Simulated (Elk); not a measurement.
# Along the shortest NdZn bond

```
Nd Zn
1.0
     3.65700    0.00000    0.00000
     0.00000    3.65700    0.00000
     0.00000    0.00000    3.65700
Nd Zn
1 1
Direct
  0.00000 0.00000 0.00000
  0.50000 0.50000 0.50000
```

Atom numbers follow the list: Nd1, Zn2.

The conventional cell has a = 3.657 Å, b = 3.657 Å, c = 3.657 Å, α = 90.00°, β = 90.00°, γ = 90.00°. Nd (atom 1) has 8 Zn at 3.17 Å as nearest neighbours. Zn (atom 2) has 8 Nd at 3.17 Å as nearest neighbours.

The cell is COD entry 1538168, as deposited and not checked against the literature; nothing was relaxed.

Where the f shell is localised, expect the real compound to differ from this run without U.

Runs of this kind can end on a higher state of the open shell or of the magnetic order, so this needn't be the ground state of the method.

No spin–orbit coupling, which matters for the heavy atoms here.

The calculation used Elk 11.2.3 with local patches, DFT, PBE, all-electron APW+lo, Dirac cores, scalar-relativistic bands.

Settings: a Γ-centred 8×8×8 k mesh, Fermi–Dirac smearing of 0.0272 eV, R·Kmax = 8 on the mean sphere radius, lmax = 10, spin-polarised from start moments Nd1 up, ending with a cell moment of 3.99 μB; no run of a second program bears this one out, and levels, gaps and moments can depend on Elk's basis and start.

The line runs from the nucleus of Nd1 to its nearest neighbour, Zn2 or a periodic image of it, 3.167 Å away.

Sphere radii: Nd 2.80, Zn 2.40 bohr.

The ELF can kink where the line crosses a sphere's surface.

What are the place and value of the density minimum between the two nuclei?

0.15 e/Å³, about 1.66 Å from Nd1, where the ELF is 0.19.

The profile (rows next to the minimum left out):

```tsv
x (Å)	density (e/Å³)	ELF	spin density (μB/Å³)
0.107	1190	0.71	6.52
0.268	86.4	0.68	10.7
0.429	22.2	0.69	4.37
0.590	5.8	0.43	1.57
0.752	2.67	0.73	0.6
0.913	1.32	0.81	0.245
1.074	0.637	0.65	0.107
1.235	0.323	0.34	0.0519
2.201	0.385	0.18	0.00643
2.362	0.798	0.19	0.00391
2.523	2.32	0.35	0.000378
2.684	9.01	0.65	-0.00366
2.845	35.2	0.76	-0.00602
3.006	124	0.26	-0.0238
```

The Elk run behind this (2 atoms in its input) took 83 s (wall time) on one thread (processor not recorded). Launch command: `OMP_NUM_THREADS=1 elk`.
